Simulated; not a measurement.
The system is EuTiO3.

```
CELL_PARAMETERS angstrom
3.90500 0.00000 0.00000
0.00000 3.90500 0.00000
0.00000 0.00000 3.90500
ATOMIC_POSITIONS crystal
Eu 0.00000 0.00000 0.00000
Ti 0.50000 0.50000 0.50000
O 0.50000 0.00000 0.50000
O 0.00000 0.50000 0.50000
O 0.50000 0.50000 0.00000
```

Program: an electronic-structure code. Alike in all runs: task band structure; potentials or basis all-electron LAPW, scalar-relativistic; spin collinear, ferromagnetic start; cell as given; k mesh 7 × 7 × 7; smearing fermi-dirac 0.05 eV; basis error allowed 0.002 eV/atom.

**Question.** Order these runs on this cell by their pressure, lowest first.
A. level PBEsol; cutoff (eV) 377
B. level r2SCAN; cutoff (eV) 376
C. level LDA; cutoff (eV) 376

**Answer.** C (-9.4 GPa), A (-3.9 GPa), B (-0.9 GPa).

Caveats: an open f shell can end in a state above the lowest; a cell with one magnetic atom can't hold antiferromagnetic order, which such compounds often take.

Cost: 3 timed runs behind this (inputs of 5 atoms) took 97 s to 2.7 min of wall time each, on 4 threads of Intel Xeon at 2.5 GHz (Skylake/Cascade Lake). The hosts were shared with other jobs. The program was a development build.
